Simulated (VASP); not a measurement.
# GeSe: molecular dynamics at constant energy

GeSe, Pnma (no. 62), 16 atoms in the cell. PBE, molecular dynamics; PAW potentials Se, Ge (PBE set).

Ensemble: NVE; Starting temperature (K): 600.

## Input

INCAR:
```
SYSTEM = GeSe
  GGA = PE
  PREC = Normal
  ENCUT = 210
  EDIFF = 1E-6
  NELMIN = 4
  NELM = 60
  ALGO = Normal
  LREAL = Auto
  LASPH = .TRUE.
  ISMEAR = 0
  SIGMA = 0.05
  ISYM = 0
  LWAVE = .FALSE.
  LCHARG = .FALSE.
  IBRION = 0
  NSW = 60
  POTIM = 3.0
  TEBEG = 600
  ISIF = 2
  RANDOM_SEED = 778693 0 0
  MDALGO = 2
  SMASS = -3
  KPAR = 2
```

KPOINTS:
```
k-points
0
Monkhorst-Pack
  1 2 2
```

POSCAR:
```
GeSe
1.0
   10.7900000000      0.0000000000      0.0000000000
    0.0000000000      7.6400000000      0.0000000000
    0.0000000000      0.0000000000      4.3800000000
Se Ge
8 8
Direct
    0.1480000000      0.1250000000      0.5030000000
    0.1480000000      0.6250000000      0.5030000000
    0.6480000000      0.1250000000      0.9970000000
    0.6480000000      0.6250000000      0.9970000000
    0.3520000000      0.3750000000      0.0030000000
    0.3520000000      0.8750000000      0.0030000000
    0.8520000000      0.3750000000      0.4970000000
    0.8520000000      0.8750000000      0.4970000000
    0.8790000000      0.1250000000      0.1060000000
    0.8790000000      0.6250000000      0.1060000000
    0.3790000000      0.1250000000      0.3940000000
    0.3790000000      0.6250000000      0.3940000000
    0.6210000000      0.3750000000      0.6060000000
    0.6210000000      0.8750000000      0.6060000000
    0.1210000000      0.3750000000      0.8940000000
    0.1210000000      0.8750000000      0.8940000000
```

Commands:
```
cat potpaw_PBE.64/Se/POTCAR potpaw_PBE.64/Ge/POTCAR > POTCAR
mpirun -np 2 vasp_std > vasp.out
```

## Result

- Rise of the mean potential energy above the start (meV/atom): 32.0
- Mean temperature (K): 338
- Electronic steps per ionic step after the first: 4.1

Course of the run:

| Time (fs) | Temperature (K) | Potential energy less the first (meV/atom) |
|---|---|---|
| 3 | 601 | 0.0 |
| 18 | 532 | 8.4 |
| 30 | 417 | 22.4 |
| 45 | 330 | 33.0 |
| 57 | 337 | 32.1 |
| 72 | 375 | 27.4 |
| 84 | 382 | 26.6 |
| 99 | 348 | 30.8 |
| 111 | 297 | 36.9 |
| 126 | 226 | 45.5 |
| 138 | 191 | 49.8 |
| 153 | 210 | 47.5 |
| 165 | 259 | 41.5 |
| 180 | 291 | 37.6 |

The mean temperature lies below the starting 600 K, since the atoms start on their sites and part of their kinetic energy turns into potential energy.

REPORT:
```
MDALGO =   2
               SCALING =       0
                 CNEXP =     9.000   14.000
           RANDOM_SEED =            778693                0                0

   original number of atomic DOF:         45
   number of independent constraints:      0
   number of active DOF:                  45

========================================
         MD step No.       1
========================================

  Atomic velocities initialized by STEP_tb

  >Energies
                    E_tot             E_pot             E_kin               EPS                ES
   e_b>   -0.65242287E+02   -0.66408136E+02    0.11658485E+01    0.00000000E+00    0.00000000E+00

  >Temperature
               T_sim     T_inst
   tmprt>    600.000    601.290

  >Thermostat:
           s(n+1) sdot(n+1)      s(n)   sdot(n)        Qs
   s_b>   0.00000   0.00000   0.00000   0.00000  -3.00000

           RANDOM_SEED =            778693               96                0

[... steps left out ...]

========================================
         MD step No.      60
========================================

  >Energies
                    E_tot             E_pot             E_kin               EPS                ES
   e_b>   -0.65241648E+02   -0.65806264E+02    0.56461638E+00    0.00000000E+00    0.00000000E+00

  >Temperature
               T_sim     T_inst
   tmprt>    600.000    291.203

  >Thermostat:
           s(n+1) sdot(n+1)      s(n)   sdot(n)        Qs
   s_b>   0.00000   0.00000   0.00000   0.00000  -3.00000

           RANDOM_SEED =            778693               96                0
```

OSZICAR:
```
N       E                     dE             d eps       ncg     rms          rms(c)
DAV:   1     0.239036699954E+03    0.23904E+03   -0.18679E+04   196   0.664E+02
DAV:   2    -0.430391321016E+02   -0.28208E+03   -0.27044E+03   247   0.155E+02
DAV:   3    -0.666740529027E+02   -0.23635E+02   -0.23187E+02   248   0.471E+01
DAV:   4    -0.671420639686E+02   -0.46801E+00   -0.46528E+00   232   0.683E+00
DAV:   5    -0.671613484405E+02   -0.19284E-01   -0.19271E-01   240   0.113E+00    0.100E+01
DAV:   6    -0.664585166537E+02    0.70283E+00   -0.16972E+00   256   0.356E+00    0.644E+00
DAV:   7    -0.664144602734E+02    0.44056E-01   -0.61263E-01   248   0.223E+00    0.157E+00
DAV:   8    -0.664070226218E+02    0.74377E-02   -0.65353E-02   264   0.795E-01    0.290E-01
DAV:   9    -0.664079194456E+02   -0.89682E-03   -0.72315E-03   232   0.307E-01    0.886E-02
DAV:  10    -0.664080657539E+02   -0.14631E-03   -0.65053E-04   264   0.749E-02    0.411E-02
DAV:  11    -0.664081295405E+02   -0.63787E-04   -0.13890E-04   264   0.404E-02    0.160E-02
DAV:  12    -0.664081355631E+02   -0.60225E-05   -0.17643E-05   240   0.176E-02    0.607E-03
[... left out ...]
     58 T=   286. E= -.65241626E+02 F= -.65795762E+02 E0= -.65795762E+02  EK= 0.55414E+00 SP= 0.00E+00 SK= 0.00E+00
     59 T=   290. E= -.65241630E+02 F= -.65803635E+02 E0= -.65803635E+02  EK= 0.56200E+00 SP= 0.00E+00 SK= 0.00E+00
[... last step whole ...]
       N       E                     dE             d eps       ncg     rms          rms(c)
DAV:   1    -0.658062528085E+02   -0.26179E-02   -0.25139E-05   310   0.114E+00    0.709E-03
DAV:   2    -0.658062647117E+02   -0.11903E-04   -0.10294E-04   232   0.296E-02    0.627E-03
DAV:   3    -0.658062644982E+02    0.21347E-06   -0.24449E-06   184   0.575E-03    0.368E-03
DAV:   4    -0.658062642628E+02    0.23540E-06   -0.40987E-07   152   0.253E-03
     60 T=   291. E= -.65241648E+02 F= -.65806264E+02 E0= -.65806264E+02  EK= 0.56462E+00 SP= 0.00E+00 SK= 0.00E+00
```

Limits: 180 fs of 16 atoms are too short for converged averages; the cell is only 4.4 Å across, so each atom moves in step with near copies of itself.

VASP 6.6.1 took 385 s on 2 cores (AMD EPYC 7R43 (Zen 3)), a shared host.
